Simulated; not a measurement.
# CrB₂: competing structures

The calculation used an electronic-structure code, DFT PBE, scalar-relativistic, plane waves, PAW. Settings: cutoff 420 eV, Γ-centred meshes spaced at most about 0.3 Å⁻¹, and about 0.25 Å⁻¹ or finer for metals (2π included), Gaussian smearing. Spin is collinear in cells that carry moments; the others ran without spin or lost their moments.

Energies over the elements count from the elements' standard structures at the same level, with no fitted energy shifts.

Temperature and zero-point effects are left out. The comparison covers the computed candidates alone. A magnetic state wasn't ruled out in cells without spin, among them P6/mmm at 7.5 Å³/atom. Another magnetic order may lie lower.

Invented guesses and database cells were relaxed alike, and ends that match in structure, energy and magnetic state were merged. ΔE counts from the first row. Coordination counts B atoms around Cr (those within 1.25 times the shortest such distance or 1.15 times the sum of covalent radii). The ends were matched against large subsets of the Crystallography Open Database and the Materials Project, so a missing match doesn't prove that a structure is unreported.

```
#                                reached from       type and space group  atoms  Å³/atom  coordination  ΔE (meV/atom)  gap on mesh (eV)           moments      in databases                               checks
1                  a cell as deposited in COD     AlB2, P6/mmm (No. 191)      3      7.7         Cr 12              0              0.00  parallel, 1.0 μB               COD  no imaginary mode on a 3×3×2 q mesh
2  MgGa2 type (P6_3/mmc), changed on relaxing     AlB2, P6/mmm (No. 191)      3      7.5         Cr 12             15              0.00              none  loose match only                                    -
3                           ScH2 type (Fm-3m)  fluorite, Fm-3m (No. 225)      3      9.3          Cr 8           1106              0.00  parallel, 1.1 μB          no match                                    -
4                                 random cell           P4/mmm (No. 123)      3      9.6          Cr 2           1496              0.00              none          no match                                    -
```

The lowest: Space group P6/mmm (No. 191), hexagonal, a = 2.959 Å, c = 3.030 Å. Cr is surrounded by 12 B at 2.28 Å; around B lie 3 B at 1.71 Å and 6 Cr at 2.28 Å. Its energy over the elements is −0.34 eV/atom. It is a structure that the Crystallography Open Database (COD) lists.

```cif
data_structure
_symmetry_space_group_name_H-M 'P6/mmm'
_symmetry_Int_Tables_number 191
_cell_length_a 2.9585
_cell_length_b 2.9585
_cell_length_c 3.0296
_cell_angle_alpha 90.000
_cell_angle_beta 90.000
_cell_angle_gamma 120.000
_cell_volume 22.96
loop_
_atom_site_label
_atom_site_type_symbol
_atom_site_symmetry_multiplicity
_atom_site_Wyckoff_symbol
_atom_site_fract_x
_atom_site_fract_y
_atom_site_fract_z
_atom_site_occupancy
Cr1 Cr 1 a 0.00000 0.00000 0.00000 1
B1 B 2 d 0.33333 0.66667 0.50000 1
```

The second: Space group P6/mmm (No. 191), hexagonal, a = 2.977 Å, c = 2.936 Å. Around Cr lie 12 B at 2.26 Å; around B lie 3 B at 1.72 Å and 6 Cr at 2.26 Å. Counting B atoms around Cr, the first and the second both have Cr 12. The first and the second both hold B–B nets. The first is the arrangement of the second with parallel moments up to 1.0 μB. Shaken at random and relaxed again, row 1 came back. Cells without such a test can be saddle points.

Space group P6/mmm (No. 191). a = 2.977 Å, b = 2.977 Å, c = 2.936 Å, α = 90.00°, β = 90.00°, γ = 120.00°
```json
{"atom": "Cr", "site": "1b", "symmetry": "6/mmm", "x": "0.0000", "y": "0.0000", "z": "0.5000"}
{"atom": "B", "site": "2c", "symmetry": "-6m2", "x": "0.3333", "y": "0.6667", "z": "0.0000"}
```

Some types were kept out of the candidates beforehand, so the set may lack a known form.
